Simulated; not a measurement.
Ge: the effect of functional

Crystal: Ge.

```
CELL_PARAMETERS angstrom
1.49791 -2.61187 0.00000
1.49791 2.61187 0.00000
0.00000 0.00000 4.75891
ATOMIC_POSITIONS crystal
Ge 0.33345 0.66655 0.25000
Ge 0.66655 0.33345 0.75000
```

This isn't the form of Ge at room conditions, which is diamond.

The cell isn't the ideal one: volume scaled by 1.02.

Alike in all runs:

```yaml
Program: an electronic-structure code
Task: single point
Potentials_or_basis: all-electron LAPW, scalar-relativistic
Cutoff: 196 eV (chosen from the basis error)
Basis_error_allowed: 0.001 eV/atom
k_mesh: 10 × 10 × 6
Occupations: fermi-dirac, width 0.05 eV
Spin: no spin polarisation
```

Q: One run gave: pressure 0.6 GPa. Which functional did it use?
A. r2SCAN
B. PBEsol
C. LDA

A: A.

| functional | pressure (GPa) |
| --- | --- |
| LDA | -2.6 |
| PBEsol | -1.0 |
| r2SCAN | 0.6 |

Wall time of the runs with 2 atoms in the input: PBEsol single point, 16 s; LDA single point, 18 s; r2SCAN single point, 22 s. They ran on one thread of AMD EPYC 7R43 (Zen 3). Each time covers all that its run computed. The hosts were shared, and the program was a development build.
